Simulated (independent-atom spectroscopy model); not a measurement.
# Photoelectron survey of NaSO₂

Material: NaSO₂, density 2.402 g/cm³ (from a cell in the Crystallography Open Database). Simulated survey. Each area is atoms × Dirac-Hartree-Slater cross section × dipole angular factor (unpolarised light) × TPP-2M mean free path, with flat transmission and tabulated elemental binding energies, so there are no chemical shifts. The TPP-2M gap parameter is set to 0, which shortens the paths if the solid is an insulator. At this photon energy non-dipole terms are ignored and TPP-2M is extrapolated. Listed are full shells bound by more than 14 eV, with kinetic energy above 150 eV and area above 1 % of the strongest (a doublet is listed only if both partners pass the cuts on binding and kinetic energy, and then whole if its stronger partner passes 1 %); Auger lines and the 2s levels of N, O and F are left out, and shallow levels are bands in real solids.

Conditions: photon energy 9251.7 eV, 60° between source and analyser.

| binding energy (eV) | assignment | relative intensity |
| --- | --- | --- |
| 63.5 | Na 2s | 1.7 |
| 162.5 | S 2p3/2 | 1.0 |
| 163.6 | S 2p1/2 | 0.55 |
| 230.9 | S 2s | 8.6 |
| 532.0 | O 1s | 14.5 |
| 1070.8 | Na 1s | 26.4 |
| 2472.0 | S 1s | 100.0 |
